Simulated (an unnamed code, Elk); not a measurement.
# Density of states of CsCl

```
Cs Cl
1.0
     0.00000    3.51000    3.51000
     3.51000    0.00000    3.51000
     3.51000    3.51000    0.00000
Cs Cl
1 1
Direct
  0.00000 0.00000 0.00000
  0.50000 0.50000 0.50000
```

The cell is COD entry 9008620, as deposited and not checked against the literature; nothing was relaxed.

No spin–orbit coupling, which matters for the heavy atoms here.

These are results of DFT, PBE, all-electron APW+lo, Dirac cores, scalar-relativistic bands (Elk 11.2.3 with local patches), not measurements.

Settings: a Γ-centred 7×7×7 k mesh, Fermi–Dirac smearing of 0.0272 eV, R·Kmax = 8 on the mean sphere radius, lmax = 10, no spin polarisation; Elk's stock basis has no local orbital for empty d or f shells, so empty levels can lie too high; the unnamed code's LAPW agrees with Elk's plain run of this crystal within 0.15 eV in the gap (where the two part, Elk's levels and gaps are left out).

States per eV and cell, averaged over 0.6 eV, from -12.4 to 6.5 eV, with energies (bin centres) from the valence-band top; empty bins are left out. The partial columns, the largest 3 alone, are parts inside the muffin-tin spheres by angular momentum, or the part between the spheres (interstitial), summed over atoms of an element.

| E (eV) | total | Cs p | interstitial | Cl p |
| --- | --- | --- | --- | --- |
| -12.2 | 1.15 | 0.00 | 0.18 | 0.00 |
| -11.7 | 2.31 | 0.01 | 0.36 | 0.00 |
| -6.5 | 0.04 | 0.03 | 0.01 | 0.00 |
| -5.9 | 8.03 | 6.57 | 1.37 | 0.06 |
| -5.3 | 2.31 | 1.92 | 0.37 | 0.01 |
| -0.7 | 2.42 | 0.03 | 0.81 | 1.55 |
| -0.1 | 7.96 | 0.23 | 2.43 | 5.24 |
| 5.1 | 0.04 | 0.00 | 0.03 | 0.00 |
| 5.7 | 0.47 | 0.00 | 0.37 | 0.01 |
| 6.3 | 1.70 | 0.02 | 1.28 | 0.07 |

Task: Which of the resolved shells contributes most in the top eV of the valence band?

Result: Cl p, with 65 % of all states there; Cs p follows with 2 %.

Wall time with 2 atoms in the input: unnamed code, 5.9 s, on one thread (processor not recorded). Time covers all that its run computed. The unnamed code was a development build.
